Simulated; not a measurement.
# ZrO2 (P4_2/nmc): a single-point run

Wanted: a converged single-point run for ZrO2 (P4_2/nmc), and a check of what comes out. The structure is shown as the input types it.

Program: an electronic-structure code. Level of theory: DFT PBE, spin-orbit coupling, plane waves, PAW. These are calculated values, not measurements.

1 further run of the same task is left out (it didn't finish). Runs told in other sessions of the task aren't counted.

### 1 The starting structure

The structure is tetragonal, space group P4_2/nmc (No. 137). The conventional cell has a = 3.621 Å, b = 3.621 Å, c = 5.283 Å, α = 90.00°, β = 90.00°, γ = 90.00°. Zr (site symmetry -4m2) is surrounded by 4 O at 2.08 Å. O (site symmetry 2mm) has 2 Zr at 2.08 Å in its first shell of neighbours.

Coordinates:

```xyz
6
Lattice="3.6208 0.0000 0.0000 0.0000 3.6208 0.0000 0.0000 0.0000 5.2832" Properties=species:S:1:pos:R:3 pbc="T T T"
Zr    0.0000    0.0000    0.0000
Zr    1.8104    1.8104    2.6416
O     0.0000    1.8104    1.0187
O     0.0000    1.8104    3.6602
O     1.8104    0.0000    1.6229
O     1.8104    0.0000    4.2645
```

### 2 The run

input.yaml reads:

```yaml
crystal:
  lattice:
    - [3.6208211003, 0.0, 0.0]
    - [0.0, 3.6208211003, 0.0]
    - [0.0, 0.0, 5.2831522578]
  atoms:
    - { symbol: Zr, position: [0.0, 0.0, 0.0] }
    - { symbol: Zr, position: [0.5, 0.5, 0.5] }
    - { symbol: O, position: [0.0, 0.5, 0.1928116375] }
    - { symbol: O, position: [0.0, 0.5, 0.6928116375] }
    - { symbol: O, position: [0.5, 0.0, 0.3071883625] }
    - { symbol: O, position: [0.5, 0.0, 0.8071883625] }
basis:
  ecutwfc: 420
  ecutrho_ratio: 1
kpoints:
  mp_grid: { grid: [6, 6, 4] }
hamiltonian:
  xc: pbe
scf:
  occupations: { method: gaussian, width: 0.05 }
  max_iter: 60
output:
  forces: true
  stress: true
magnetization:
  noncollinear: true
  spin_orbit: true
```

Launch:

```bash
> dft run input.yaml --threads 4 --pin off --max-ram 7168MiB --backend cpu --events-out ev --progress --plain --runs-dir out
```

Q: Will this input give a usable result? If not, why, and what should change?

The run converged and reported no error, with warnings (cutoff below recommended). Its log warns: «basis.ecutrho_ratio = 1 (ecutrho = 420 eV) is below the records' recommended 1680 eV»

Look at the input: basis.ecutrho_ratio is 1. The density cutoff must be at least four times the energy cutoff of the waves.

The test: set basis.ecutrho_ratio to 4.

Of two timed runs behind this (inputs of 6 atoms), the shorter took 7.4 s of wall time and the longer 71 s, on 4 threads of Arm Neoverse V2. The hosts were shared, and the program was a development build.
